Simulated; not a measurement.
**LaRh3B2**

Level of theory: DFT, PBE with spin–orbit coupling, two-component spinors; plane waves to 420 eV with PAW datasets, 6×6×10 k-mesh, Gaussian smearing of 0.05 eV; PAW files: the program's generated set soft_2.

```yaml
crystal:
  lattice:
    - [5.49185, 0.00000, 0.00000]
    - [-2.74593, 4.75608, 0.00000]
    - [0.00000, 0.00000, 3.17234]
  atoms:
    - { symbol: La, position: [0.00000, 0.00000, 0.00000] }
    - { symbol: B, position: [0.33333, 0.66667, 0.00000] }
    - { symbol: B, position: [0.66667, 0.33333, 0.00000] }
    - { symbol: Rh, position: [0.50000, 0.00000, 0.50000] }
    - { symbol: Rh, position: [0.50000, 0.50000, 0.50000] }
    - { symbol: Rh, position: [0.00000, 0.50000, 0.50000] }
```

The chain of runs began from a cell as deposited in COD, expanded in volume.

Q: Which orbitals carry the states at the Fermi level, and how many states are there?

A: Within 0.1 eV of it: Rh 4d 51 %, B 2p 25 %, La 5d 12 % (shares among the projected shells). The density of states at the Fermi level is about 3.3 states/eV per cell, averaged over 0.3 eV.

Density of states (tetrahedra, averaged over 0.5 eV; states/eV per cell of 6 atoms; energy in eV from the Fermi level; projections on Löwdin-orthogonalised atomic orbitals, summed over sites):

```tsv
E	total	Rh 4d	B 2p	La 4f j=7/2	La 5d	La 4f j=5/2
-7.60	1.6	0.5	0.1	0.0	0.1	0.0
-7.10	0.5	0.1	0.0	0.0	0.0	0.0
-6.60	0.4	0.1	0.1	0.0	0.0	0.0
-6.10	0.8	0.4	0.3	0.0	0.0	0.0
-5.60	1.7	0.9	0.5	0.0	0.1	0.0
-5.10	4.3	2.5	1.3	0.0	0.1	0.0
-4.60	5.6	3.7	1.3	0.0	0.2	0.0
-4.10	7.7	5.6	1.2	0.0	0.4	0.0
-3.60	6.4	4.6	1.0	0.0	0.4	0.0
-3.10	6.3	4.5	0.8	0.0	0.4	0.0
-2.60	5.2	3.9	0.6	0.0	0.4	0.0
-2.10	7.4	6.1	0.4	0.0	0.5	0.0
-1.60	8.9	7.6	0.4	0.1	0.4	0.1
-1.10	4.6	3.8	0.3	0.0	0.1	0.0
-0.60	2.4	1.5	0.4	0.0	0.3	0.0
-0.10	2.9	1.4	0.7	0.0	0.4	0.0
0.40	2.4	1.0	0.4	0.0	0.7	0.0
0.90	2.5	1.0	0.4	0.1	0.7	0.1
1.40	3.8	1.4	0.8	0.2	1.0	0.2
1.90	6.1	1.9	1.1	0.6	1.2	0.8
2.40	7.3	0.6	0.6	2.1	0.6	3.2
2.90	15.9	0.6	0.5	7.8	0.4	6.1
3.40	6.4	0.4	0.5	3.7	0.6	0.8
3.90	2.1	0.2	0.4	0.4	0.6	0.2
4.40	2.5	0.4	0.6	0.2	0.9	0.1
4.90	4.6	0.6	1.1	0.2	2.0	0.1
5.40	3.6	0.6	0.8	0.1	1.2	0.0
5.90	4.8	0.6	1.3	0.1	2.1	0.0
```

The run behind this (6 atoms in its input, 3 SCF iterations) took 87 s on 4 threads of Intel Xeon Platinum 8488C (Sapphire Rapids), with a peak memory of 1.8 GiB. Launch command: `dft run input.yaml --threads 4 --pin off --max-ram 7168MiB --backend cpu --events-out ev --progress --plain --runs-dir out`. The host was shared, so the time is rough. The program was a development build.
